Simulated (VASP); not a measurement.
# NiH2O2 (P-3m1) in VASP: single point with PBE

Aim: the single point of NiH2O2 with PBE.

All numbers are computed with VASP 6.6.1; they aren't measurements. Logs are shortened: lines on timing, memory, paths and dates and some standing lists are left out, and cuts for length are marked.

### 1 The structure

Symmetry: P-3m1, No. 164, trigonal system. Conventional cell: a = 3.127 Å, b = 3.127 Å, c = 4.606 Å, α = 90.00°, β = 90.00°, γ = 120.00°. Ni (site symmetry -3m) is surrounded by 6 O at 2.06 Å. Around O (site symmetry 3m) lie 1 H at 1.10 Å. Around H (site symmetry 3m) lie 1 O at 1.10 Å.

### 2 Single point, PBE, collinear spin, typed start

INCAR reads:

```
SYSTEM = NiH2O2
PREC     = Accurate       ! precision mode
ENCUT    = 520            ! plane-wave cutoff, eV
EDIFF    = 1E-6           ! SCF threshold, eV
ISMEAR   = -1             ! smearing method
SIGMA    = 0.05           ! smearing width, eV
LREAL    = .False.        ! projectors in reciprocal space
LASPH    = .True.         ! aspherical terms in the spheres
NELM     = 150            ! most SCF steps
ALGO     = Normal         ! electronic algorithm
ISIF     = 2              ! what is computed and relaxed
LWAVE    = .False.        ! write WAVECAR
LCHARG   = .False.        ! write CHGCAR
ISPIN    = 2              ! spin polarisation
MAGMOM   = 2.5 0 0 0 0    ! initial moments
LORBIT   = 11             ! projections on sites
LMAXMIX  = 4              ! l up to which the mixer works
GGA      = PE             ! functional
NBANDS   = 24             ! bands
```

KPOINTS reads:

```
Automatic mesh
0
Gamma
  10 10 6
  0 0 0
```

POSCAR reads:

```
NiH2O2
1.0
    3.1268000000      0.0000000000      0.0000000000
   -1.5634000000      2.7078882326      0.0000000000
    0.0000000000      0.0000000000      4.6060000000
Ni O H
1 2 2
Direct
    0.0000000000      0.0000000000      0.0000000000
    0.6666666667      0.3333333333      0.7847000000
    0.3333333333      0.6666666667      0.2153000000
    0.6666666667      0.3333333333      0.5463000000
    0.3333333333      0.6666666667      0.4537000000
```

Potentials or basis: VASP PAW PBE potentials, release 64 (Ni, O, H).

Started as:

```bash
$ cat potpaw_PBE.64/Ni/POTCAR potpaw_PBE.64/O/POTCAR potpaw_PBE.64/H/POTCAR > POTCAR
$ mpirun -np 1 vasp_std > vasp.out
```

OUTCAR:

```text
SYSTEM = NiH2O2
   PREC = Accurate
   ENCUT = 520
   EDIFF = 1E-6
   ISMEAR = -1
   LREAL = .False.
   LASPH = .True.
   NELM = 150
   ISIF = 2
   ISPIN = 2
   LORBIT = 11
   GGA = PE

 ion  position               nearest neighbor table
   1  0.000  0.000  0.000-   2 2.06   3 2.06   2 2.06   3 2.06   2 2.06   3 2.06
   2  0.667  0.333  0.785-   4 1.10   1 2.06   1 2.06   1 2.06
   3  0.333  0.667  0.215-   5 1.10   1 2.06   1 2.06   1 2.06
   4  0.667  0.333  0.546-   2 1.10
   5  0.333  0.667  0.454-   3 1.10

  LATTYP: Found a hexagonal cell.
 ALAT       =     3.1268000000
 C/A-ratio  =     1.4730715108

  Lattice vectors:

 A1 = (   3.1268000000,   0.0000000000,   0.0000000000)
 A2 = (  -1.5634000000,   2.7078882326,   0.0000000000)
 A3 = (   0.0000000000,   0.0000000000,   4.6060000000)

Analysis of symmetry for initial positions (statically):
=====================================================================
 Subroutine PRICEL returns:
 Original cell was already a primitive cell.

 Routine SETGRP: Setting up the symmetry group for a
 hexagonal supercell.

 Subroutine GETGRP returns: Found 12 space group operations
 (whereof 12 operations were pure point group operations)
 out of a pool of 24 trial point group operations.

The static configuration has the point symmetry D_3d.

Analysis of symmetry for dynamics (positions and initial velocities):
=====================================================================
 Subroutine PRICEL returns:
 Original cell was already a primitive cell.

 Routine SETGRP: Setting up the symmetry group for a
 hexagonal supercell.

 Subroutine GETGRP returns: Found 12 space group operations
 (whereof 12 operations were pure point group operations)
 out of a pool of 24 trial point group operations.

The dynamic configuration has the point symmetry D_3d.

Analysis of structural, dynamic, and magnetic symmetry:
=====================================================================
 Subroutine PRICEL returns:
 Original cell was already a primitive cell.

 Routine SETGRP: Setting up the symmetry group for a
 hexagonal supercell.

 Subroutine GETGRP returns: Found 12 space group operations
 (whereof 12 operations were pure point group operations)
 out of a pool of 24 trial point group operations.

The overall configuration has the point symmetry D_3d.

 Subroutine INISYM returns: Found 12 space group operations
 (whereof 12 operations are pure point group operations),
 and found     1 'primitive' translations

----------------------------------------------------------------------------------------

                                     Primitive cell

  volume of cell :      38.9991

  direct lattice vectors                    reciprocal lattice vectors
     3.126800000  0.000000000  0.000000000     0.319815786  0.184645730  0.000000000
    -1.563400000  2.707888233  0.000000000     0.000000000  0.369291460  0.000000000
     0.000000000  0.000000000  4.606000000     0.000000000  0.000000000  0.217108120

  length of vectors
     3.126800000  3.126800000  4.606000000     0.369291460  0.369291460  0.217108120

  position of ions in fractional coordinates (direct lattice)
     0.000000000  0.000000000  0.000000000
     0.666666667  0.333333333  0.784700000
     0.333333333  0.666666667  0.215300000
     0.666666667  0.333333333  0.546300000
     0.333333333  0.666666667  0.453700000

  ion indices of the primitive-cell ions
   primitive index   ion index
                 1           1
                 2           2
                 3           3
                 4           4
                 5           5

----------------------------------------------------------------------------------------

 KPOINTS: Automatic mesh

Automatic generation of k-mesh.
 Grid dimensions read from file:
 generate k-points for:   10   10    6

 Generating k-lattice:

  Cartesian coordinates                     Fractional coordinates (reciprocal lattice)
     0.031981579  0.018464573  0.000000000     0.100000000 -0.000000000  0.000000000
     0.000000000  0.036929146  0.000000000     0.000000000  0.100000000  0.000000000
     0.000000000  0.000000000  0.036184687     0.000000000  0.000000000  0.166666667

  Length of vectors
     0.036929146  0.036929146  0.036184687

  Shift w.r.t. Gamma in fractional coordinates (k-lattice)
     0.000000000  0.000000000  0.000000000

 Subroutine IBZKPT returns following result:
 ===========================================

 Found     72 irreducible k-points:

 Following reciprocal coordinates:
            Coordinates               Weight
  0.000000  0.000000  0.000000      1.000000
  0.100000  0.000000  0.000000      6.000000
  0.200000  0.000000  0.000000      6.000000
  0.300000  0.000000  0.000000      6.000000
  0.400000  0.000000  0.000000      6.000000
  0.500000  0.000000  0.000000      3.000000
[... 16 lines left out ...]
  0.000000  0.400000  0.166667      6.000000
  0.500000  0.000000  0.166667      6.000000
 [... further k-points ...]
   k-points           NKPTS =     72   k-points in BZ     NKDIM =     72   number of bands    NBANDS=     24
   number of dos      NEDOS =    301   number of ions     NIONS =      5
   total plane-waves  NPLWV =  20736
   dimension x,y,z NGX =    24 NGY =   24 NGZ =   36
   dimension x,y,z NGXF=    48 NGYF=   48 NGZF=   72
   ions per type =               1   2   2
   NGX,Y,Z   is equivalent  to a cutoff of  12.76, 12.76, 12.99 a.u.
   NGXF,Y,Z  is equivalent  to a cutoff of  25.52, 25.52, 25.99 a.u.
 SYSTEM =  NiH2O2
   PREC   = accura    normal or accurate (medium, high low for compatibility)
   ISTART =      0    job   : 0-new  1-cont  2-samecut
   ICHARG =      2    charge: 1-file 2-atom 10-const
   ISPIN  =      2    spin polarized calculation?
   LNONCOLLINEAR =      F non collinear calculations
   LSORBIT =      F    spin-orbit coupling
   LASPH  =      T    aspherical Exc in radial PAW
   ENCUT  =  520.0 eV  38.22 Ry    6.18 a.u.   5.81  5.81  8.56*2*pi/ulx,y,z
   NELM   =    150;   NELMIN=  2; NELMDL= -5     # of ELM steps
   EDIFF  = 0.1E-05   stopping-criterion for ELM
   LREAL  =      F    real-space projection
[... 7 lines left out ...]
   TEBEG  =    0.0;   TEEND  =   0.0 temperature during run
   PSTRESS=    0.0 pullay stress
   NELECT =      24.0000    total number of electrons
   NUPDOWN=      -1.0000    fix difference up-down
   EMIN   =  10.00;   EMAX   =-10.00  energy-range for DOS
   EFERMI =   0.00;   METHOD = LEGACY
   ISMEAR =    -1;   SIGMA  =   0.05  broadening in eV -4-tet -1-fermi 0-gaus
   EFERMI_NEDOS =   21; number of points for ismear=-14 and -15
   IALGO  =     38    algorithm
   IMIX   =      4    mixing-type and parameters
     AMIX     =   0.40;   BMIX     =  1.00
     AMIX_MAG =   1.60;   BMIX_MAG =  1.00
  volume/ion in A,a.u.               =       7.80        52.64
  Fermi-wavevector in a.u.,A,eV,Ry     =   1.392495  2.631434 26.382274  1.939042
  Thomas-Fermi vector in A             =   2.516232
   LORBIT       =     11    0 simple, 1 ext, 2 COOP (PROOUT), +10 PAW based schemes
   GGA     = PE    functional components
   LHFCALC =     F    Hartree Fock is set to
   AEXX    =    0.0000 exact exchange contribution
   IVDW    =     0    specifies the selected vdW correction
   LEPSILON=     F    determine dielectric tensor
   LRPA    =     F    only Hartree local field effects (RPA)
 spin polarized calculation
  energy-cutoff  :      520.00
  volume of cell :       39.00
 maximum number of plane-waves:      1067
 NGX is ok and might be reduce to    24
   NGX = 11   NGY = 11   NGZ = 17

 number of electron      24.0000005 magnetization       2.0001067

 Free energy of the ion-electron system (eV)
  ---------------------------------------------------
  ext. energy  EPLUGINS =         0.00000000
  ---------------------------------------------------
  free energy    TOTEN  =       -25.82224670 eV

  energy without entropy =      -25.82224441  energy(sigma->0) =      -25.82224555

 E-fermi :   4.3230     XC(G=0): -10.6700

 val. band max:        3.8631966145   @ k =   0.0000   0.0000   0.5000
 cond. band min:       4.7774494370   @ k =   0.0000   0.3000   0.3333
 fundamental gap:      0.9142528225
 Fermi energy:         4.3230209935

 spin component 1

 k-point     1 :       0.0000    0.0000    0.0000
  band No.  band energies     occupation
      1     -16.6185      1.00000
      2     -15.0924      1.00000
      3      -5.5783      1.00000
      4      -1.4454      1.00000
      5      -1.4454      1.00000
      6      -1.0814      1.00000
[... 16 lines left out ...]
     23      24.0906      0.00000
     24      24.0906      0.00000
[... 598 lines left out ...]
      2     -15.3412      1.00000
      3      -3.9210      1.00000
      4      -3.2749      1.00000
      5      -2.1732      1.00000
      6      -0.9909      1.00000
[... 16 lines left out ...]
     23      24.3282      0.00000
     24      26.7614      0.00000

 [... further k-points ...]

 spin component 2

 k-point     1 :       0.0000    0.0000    0.0000
  band No.  band energies     occupation
      1     -16.3563      1.00000
      2     -14.7984      1.00000
      3      -5.4135      1.00000
      4      -0.8882      1.00000
      5      -0.4099      1.00000
      6      -0.4099      1.00000
[... 16 lines left out ...]
     23      24.2353      0.00000
     24      24.2353      0.00000
[... 598 lines left out ...]
      2     -15.0401      1.00000
      3      -3.7310      1.00000
      4      -2.9946      1.00000
      5      -1.7930      1.00000
      6      -0.3613      1.00000
[... 16 lines left out ...]
     23      24.4657      0.00000
     24      26.9500      0.00000

 [... further k-points ...]
[... 5 lines left out ...]
  --------------------------------------------------------------------------------------
  -------------------------------------------------------------------------------------
  Total        1.0663148      1.0663148     -7.3699311      0.0000000      0.0000000      0.0000000
  in kB       43.8067712     43.8067712   -302.7744605      0.0000000      0.0000000      0.0000000
  external PRESSURE =     -71.7203060 kB  Pullay stress =       0.0000000 kB

 VOLUME and BASIS-vectors are now :
 -----------------------------------------------------------------------------
  energy-cutoff  :      520.00
  volume of cell :       39.00
      direct lattice vectors                 reciprocal lattice vectors
     3.126800000  0.000000000  0.000000000     0.319815786  0.184645730  0.000000000
    -1.563400000  2.707888233  0.000000000     0.000000000  0.369291460  0.000000000
     0.000000000  0.000000000  4.606000000     0.000000000  0.000000000  0.217108120

 POSITION                                       TOTAL-FORCE (eV/Angst)
 -----------------------------------------------------------------------------------
      0.00000      0.00000      0.00000         0.000000      0.000000      0.000000
      1.56340      0.90263      3.61433        -0.000000      0.000000     -3.786540
     -0.00000      1.80526      0.99167         0.000000      0.000000      3.786540
      1.56340      0.90263      2.51626         0.000000      0.000000      3.524117
     -0.00000      1.80526      2.08974         0.000000     -0.000000     -3.524117
 -----------------------------------------------------------------------------------
    total drift:                               -0.000000      0.000000      0.000000

  FREE ENERGIE OF THE ION-ELECTRON SYSTEM (eV)
  ---------------------------------------------------
  free  energy   TOTEN  =       -25.8222467023 eV

  energy  without entropy=      -25.8222444063  energy(sigma->0) =      -25.82224555

 total charge

# of ion       s       p       d       tot
------------------------------------------
    1        0.336   0.421   8.194   8.951
    2        1.555   3.463   0.000   5.018
    3        1.555   3.463   0.000   5.018
    4        0.505   0.065   0.000   0.569
    5        0.505   0.065   0.000   0.569
--------------------------------------------------
tot          4.456   7.477   8.194  20.127

 magnetization (x)

# of ion       s       p       d       tot
------------------------------------------
    1       -0.001   0.002   1.587   1.589
    2        0.019   0.146   0.000   0.165
    3        0.019   0.146   0.000   0.165
    4        0.001   0.002   0.000   0.003
    5        0.001   0.002   0.000   0.003
--------------------------------------------------
tot          0.040   0.298   1.587   1.925
```

It took 1.7 min on 1 thread of Intel Xeon Platinum 8259CL at 2.50GHz (Skylake/Cascade Lake), shared host; peak memory 0.24 GiB.

What came out:

```
Free energy                                           : -25.8222 eV
Pressure                                              : -7.2 GPa
Largest force                                         : 3.787 eV/Å
Band gap on the k mesh                                : 0.91 eV, indirect (least direct gap 1.31 eV)
Net moment                                            : 2.00 μB per cell
Site moments                                          : Ni +1.59; O +0.17; H +0.00 μB
Valence electrons inside the program's atomic spheres : Ni 8.95; O 5.02; H 0.57
```

Forces on the atoms (eV/Å):
```
Ni   0.000  0.000  0.000
O    0.000  0.000 -3.787
O    0.000  0.000  3.787
H    0.000  0.000  3.524
H    0.000  0.000 -3.524
```

Caveat: a cell with one magnetic atom can't hold antiferromagnetic order, which such compounds often take; forces of over 1 eV/Å show positions far from the minimum, so gaps and moduli don't describe the material at rest. A hybrid or GW would open this gap; PBE tends to underestimate it.
